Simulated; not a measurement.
Runs of the program on BiO. Symmetry: R3m, No. 160, trigonal system. Conventional cell: a = 4.000 Å, b = 4.000 Å, c = 9.367 Å, α = 90.00°, β = 90.00°, γ = 120.00°. Bi (site symmetry 3m) is surrounded by 4 O at 2.41 to 2.44 Å. O (site symmetry 3m) is surrounded by 4 Bi at 2.41 to 2.44 Å. The cell comes from a database or a generator and needn't be the stable form of this composition.

```tsv
task	level	potentials or basis	k mesh	q mesh	points for each segment of the path	V0 of scaled cells (Å³/atom)	B0 (GPa)
equation of state	PBE	built-in PAW soft_1	8 × 8 × 8	-	-	21.74	78
equation of state	PBEsol	built-in PAW	8 × 8 × 8	-	-	(a)	87
equation of state	HSE06	built-in PAW	6 × 6 × 6	-	-	20.96	(b)
equation of state	PBE	built-in PAW	8 × 8 × 8	-	-	21.75	78
```

Alike in all rows: no spin polarisation; cell as given; cutoff (eV) 420; smearing fermi-dirac 0.05 eV.

Task: Estimate the missing entries.

Result: (a) 20.86; (b) 89.

Caveats: the cell was scaled at fixed shape and fractional positions, which overstates the stiffness of a crystal with free parameters, most of all of layers and chains; the PAW data sets come from PBE, with cores solved anew for the run's functional, which leaves a small shift of forces and pressure (some runs).

Not every run made on this cell is shown here.

Wall times with 2 atoms in the input: PBE equation of state (2 runs), 14 to 21 s each on 1 to 2 threads; PBEsol equation of state, 28 s on 2 threads; HSE06 equation of state, 2.7 min on 2 threads. They ran on various AMD EPYC, Arm Neoverse and Intel Xeon processors. The times give a sense of scale, and aren't a controlled comparison. The hosts were shared with other jobs. The program was a development build.
